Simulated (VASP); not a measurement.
Runs of VASP 6.6.1 on LaRu2. Symmetry: Fd-3m, No. 227, cubic system. The conventional cell has a = 7.710 Å, b = 7.710 Å, c = 7.710 Å, α = 90.00°, β = 90.00°, γ = 90.00°. La (site symmetry -43m) is surrounded by 12 Ru at 3.20 Å and 4 La at 3.34 Å. Ru (site symmetry -3m) has 6 Ru at 2.73 Å as nearest neighbours. 

```csv
task,level,cell,cutoff (eV),smearing,gap on the mesh (eV),pressure (GPa),relaxed volume (Å³/atom)
band structure,AM05,as given,520,fermi-dirac 0.05 eV,-,-6.9,-
single point,PBE,as given,520,gaussian 0.011 eV,none,0.1,-
relaxation of cell and atoms,PW91,relaxed,600,fermi-dirac 0.05 eV,none,0.0,19.17
relaxation of cell and atoms,AM05,relaxed,600,fermi-dirac 0.05 eV,none,0.0,(a)
```

Alike in all rows: potentials or basis VASP PAW PBE potentials, release 64 (La, Ru_pv); no spin polarisation; k mesh 6 × 6 × 6.

Question: Estimate the missing entries.

Answer: (a) 18.22.

Caveats: the PAW data sets were made with another functional, which shifts forces and pressure a little (some runs); spin-orbit coupling is left out, which moves the levels of the heavy elements (some runs).

A k mesh can miss the band edges, and the runs leave out spin-orbit coupling on La, Ru.

A gap of «none» marks a metal or a gap under the smearing width.

Wall time of the runs with 6 atoms in the input: PBE single point, 96 s; PW91 cell relaxation, 4.1 min; AM05 cell relaxation, 7.9 min; AM05 band structure, 17 min. They ran on one MPI rank of Intel Xeon 6975P-C (Granite Rapids). Launch command: `mpirun -np 1 vasp_std > vasp.out`. The times give a sense of scale, and aren't a controlled comparison. The hosts were shared with other jobs.
